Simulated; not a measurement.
Runs of the program on SnS. It takes space group Cmcm (No. 63, orthorhombic). The conventional cell has a = 4.148 Å, b = 11.480 Å, c = 4.177 Å, α = 90.00°, β = 90.00°, γ = 90.00°. Around Sn (site symmetry m2m) lie 5 S at 2.63 to 2.96 Å. S (site symmetry m2m) is surrounded by 5 Sn at 2.63 to 2.96 Å. Measurements of this composition are mostly on another form, of space group No. 62.

```csv
potentials or basis,cutoff (eV),basis error allowed,gap on the mesh (eV),pressure (GPa),largest force (eV/Å)
"all-electron LAPW, inner shells corrected to Dirac's equation",206,0.002 eV/atom,0.79,-4.3,0.49
"all-electron LAPW, non-relativistic",206,0.002 eV/atom,0.19,-4.3,(a)
all-electron PAW datasets made for the crystal,260,-,0.79,-4.3,0.49
"all-electron LAPW, scalar-relativistic",206,0.002 eV/atom,0.79,-4.3,0.49
```

Alike in all rows: task band structure; level PBEsol; no spin polarisation; cell as given; k mesh 7 × 7 × 7; smearing fermi-dirac 0.05 eV.

Task: Fill in the values left out.

Result: (a) 0.39.

Caveats: spin-orbit coupling is left out, which moves the levels of the heavy elements; the cell was measured hot, at 905 K; the mesh misses the band edges, which the band path finds closer together (some runs); relativity is left out, which matters for the heavier elements (some runs).

A k mesh can miss the band edges, and the runs leave out spin-orbit coupling on Sn.

The runs don't all hold the same shells in valence.

Time and hardware: 4 timed runs behind this (PBEsol band structure; inputs of 4 atoms) took 37 to 51 s of wall time each, on 2 threads of Intel Xeon at 2.5 GHz (Skylake/Cascade Lake). Launch command: `dft run input.yaml --threads 2 --pin off --max-ram 8192MiB --backend cpu --events-out ev --progress --plain --runs-dir out`. The hosts were shared, and the program was a development build.
